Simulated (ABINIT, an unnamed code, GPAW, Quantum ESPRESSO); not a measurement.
Cu3Pd: programs and potentials compared

```
Pd Cu
1.0
     3.69000    0.00000    0.00000
     0.00000    3.69000    0.00000
     0.00000    0.00000    3.69000
Pd Cu
1 3
Direct
  0.00000 0.00000 0.00000
  0.50000 0.50000 0.00000
  0.50000 0.00000 0.50000
  0.00000 0.50000 0.50000
```

Alike in all runs: task single point; functional PBEsol; k mesh 7 × 7 × 7; occupations fermi-dirac, width 0.05 eV; no spin polarisation; no spin-orbit coupling. Pressure is positive in compression and, in plane waves, holds the error of the finite cutoff.

| program and potentials | plane-wave cutoff (eV) | notes | pressure (GPa) |
| --- | --- | --- | --- |
| ABINIT, PseudoDojo NC SR PBEsol v0.4.1 standard | 1252 | 18.75 valence electrons an atom on average | -4.92 |
| unnamed code, all-electron LAPW, scalar-relativistic | - | - | -4.65 |
| Quantum ESPRESSO, GBRV 1.5 PBEsol | 762 | 18.25 valence electrons an atom on average | ? |
| GPAW, PAW data sets generated for this functional | 600 | 12.25 valence electrons an atom on average; this data set often lies off other programs | -3.20 |

Estimate from the other rows what the run with Quantum ESPRESSO, GBRV 1.5 PBEsol gave.

Pressure -4.49 GPa. The other rows, which needn't bracket it: pressure -4.92 to -3.20.

The unnamed code was a development build. The version of Quantum ESPRESSO was 7.5.
